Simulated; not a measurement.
**GaNi under changes of volume**

One of the cells (12.019 Å³/atom); the others are scaled copies at fixed shape and fractional positions:

```
Ga Ni
1.0
     2.88600    0.00000    0.00000
     0.00000    2.88600    0.00000
     0.00000    0.00000    2.88600
Ga Ni
1 1
Direct
  0.00000 0.00000 0.00000
  0.50000 0.50000 0.50000
```

- Program: an electronic-structure code
- Functional: PBE
- Potentials or basis: built-in PAW
- Cutoff: 420 eV (not typed: the program's choice for these potentials)
- k mesh: 9 × 9 × 9
- Occupations: fermi-dirac, width 0.05 eV
- Spin: collinear spin, ferromagnetic start
- Starting moments: [0.0, 1.0] μB

| volume (Å³/atom) | energy over the lowest point (meV/atom) | pressure (GPa) |
| --- | --- | --- |
| 11.298 | 58.66 | 18.4 |
| 11.538 | 34.76 | 13.6 |
| 11.778 | ? | ? |
| 12.019 | 6.55 | 5.6 |
| 12.259 | 0.87 | 2.2 |
| 12.499 | 0.00 | -0.8 |
| 12.740 | 3.41 | -3.5 |

Problem. What does the run at 11.778 Å³/atom give?

Solution. Energy over the lowest point 17.64 meV/atom; pressure 9.4 GPa.

Worked out: A Birch-Murnaghan fit of order 3 (a polynomial in V^(-2/3)) to the other rows has its minimum at 12.43 Å³/atom with B0 = V·E''(V) = 153 GPa and B' = 5.0. It gives 17.65 meV/atom at 11.778 Å³/atom, against the run's 17.64, and -dE/dV = 9.3 GPa, against 9.4.

Energies are extrapolated to zero smearing.

Caveats: the starting moments weren't kept.

Run times: 7 timed runs behind this (PBE single point; inputs of 2 atoms) needed 3.6 to 4.2 s of wall time each (median 3.8 s), on 2 threads of Intel Xeon at 2.7 GHz. Launch command: `dft run input.yaml --threads 2 --pin off --max-ram 5120MiB --backend cpu --events-out ev --progress --plain --runs-dir out`. The hosts were shared with other jobs. The program was a development build.
